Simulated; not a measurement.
InGaP2:

```
In Ga P
1.0
     2.02737    1.17050    6.63434
    -2.02737    1.17050    6.63434
     0.00000   -2.34101    6.63434
In Ga P
1 1 2
Cartesian
  0.0000 0.0000 9.9466
  0.0000 0.0000 19.8987
  0.0000 0.0000 7.3650
  0.0000 0.0000 17.5231
```

The cell comes from a database or a generator and needn't be the stable form of this composition.

Base run:

- Program: an electronic-structure code
- Functional: PBEsol
- Potentials or basis: built-in PAW
- Cutoff: 420 eV (not typed: the program's choice for these potentials)
- k mesh: 8 × 8 × 8
- Occupations: fermi-dirac, width 0.05 eV
- Spin: no spin polarisation

Its results: band gap on the k mesh 0.48 eV, direct; pressure -2.6 GPa; largest force 0.056 eV/Å.

Problem. The run is repeated on the same cell with these changes: functional from PBEsol to LDA. What comes out?

Solution. Band gap on the k mesh 0.36 eV, direct; pressure -4.4 GPa; largest force 0.070 eV/Å.

LDA binds more tightly than PBEsol, so the same cell stands under less pressure.

Caveats: spin-orbit coupling is left out, which moves the levels of the heavy elements; the PAW data sets come from PBE, with cores solved anew for the run's functional, which leaves a small shift of forces and pressure.

Wall-clock times with 4 atoms in the input: PBEsol band structure, 20 s; LDA band structure, 26 s. They ran on one thread of Intel Xeon at 2.3 GHz. The times give a sense of scale, and aren't a controlled comparison. The hosts were shared, so the times are rough. The program was a development build.
